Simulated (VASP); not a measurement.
Li2Se:

```
CELL_PARAMETERS angstrom
0.00000 3.00250 3.00250
3.00250 0.00000 3.00250
3.00250 3.00250 0.00000
ATOMIC_POSITIONS crystal
Se 0.00000 0.00000 0.00000
Li 0.75000 0.75000 0.75000
Li 0.25000 0.25000 0.25000
```

* Program: VASP 6.6.1
* Task: relaxation of cell and atoms
* Functional: BLYP
* Dispersion: D4
* Potentials or basis: VASP PAW PBE potentials, release 64 (Se, Li_sv)
* Cutoff: 600 eV
* k mesh: 8 × 8 × 8
* Occupations: fermi-dirac, width 0.05 eV
* Spin: no spin polarisation

At the start: pressure -1.1 GPa; volume 18.05 Å³/atom.

Where does the relaxation end?

Over 4 steps the energy falls by 2.2 meV/atom and the volume is 17.44 Å³/atom (-3.3 %); space group Fm-3m (No. 225, to 0.05 Å).

The path:
```
step  energy change (eV)  largest force (eV/Å)  pressure (GPa)  volume (Å³)
   1              0.0000                0.0000           -1.14        54.14
   2             -0.0052                0.0000           -0.53        53.13
   3             -0.0063                0.0000            0.18        52.06
   4             -0.0065                0.0000           -0.01        52.33
```

Final structure:
```xyz
3
Lattice="0.0000 2.9687 2.9687 2.9687 0.0000 2.9687 2.9687 2.9687 0.0000" Properties=species:S:1:pos:R:3 pbc="T T T"
Se    0.0000    0.0000    0.0000
Li    4.4531    4.4531    4.4531
Li    1.4844    1.4844    1.4844
```

Caveat: the cutoff is under 1.25 times the usual one of these potentials, so pressure, stress and relaxed cells hold a basis-set (Pulay) error; the PAW data sets were made with another functional, which shifts forces and pressure a little.

Cost: the BLYP+D4 cell relaxation behind this (3 atoms in its input) took 2.5 min of wall time on one MPI rank of Intel Xeon Platinum 8488C (Sapphire Rapids). Command: `mpirun -np 1 vasp_std > vasp.out`. The host was shared, so the time is rough.
